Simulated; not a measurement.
Take a crystal in which Cs has been replaced by K on all its sites, with the cell rescaled by a rough guess (in some cases also distorted within its space group) and nothing relaxed:

```cif
data_structure
_symmetry_space_group_name_H-M 'P 1'
_symmetry_Int_Tables_number 1
_cell_length_a 3.4105
_cell_length_b 3.4105
_cell_length_c 16.6020
_cell_angle_alpha 90.000
_cell_angle_beta 90.000
_cell_angle_gamma 120.000
_cell_volume 167.24
loop_
_atom_site_label
_atom_site_type_symbol
_atom_site_fract_x
_atom_site_fract_y
_atom_site_fract_z
_atom_site_occupancy
K1 K 0.00000 0.00000 0.50000 1
Nb1 Nb 0.00000 0.00000 0.25065 1
Nb2 Nb 0.00000 0.00000 0.74935 1
S1 S 0.33333 0.66667 0.34873 1
S2 S 0.66667 0.33333 0.65127 1
S3 S 0.66667 0.33333 0.83729 1
S4 S 0.33333 0.66667 0.16271 1
```

Method: DFT PBE+D3(BJ), scalar-relativistic, plane waves, PAW.

Cutoff 420 eV; k points 12×12×2 on the computed 7-atom cell (Γ-centred); Gaussian smearing, width 0.10 eV; no spin polarisation.

Problem. Will this cell want to expand or contract, and how hard?

Solution. The pressure is -2.6 GPa (positive in compression), so the cell would contract.

Problem. Is it a metal on this mesh?

Solution. Yes, a band crosses the Fermi level.

Spin polarisation was left out, and a magnetic state may lie lower.

Cost: 1 run of about 0.17 core-minutes, on Arm Neoverse V2 (shared hosts).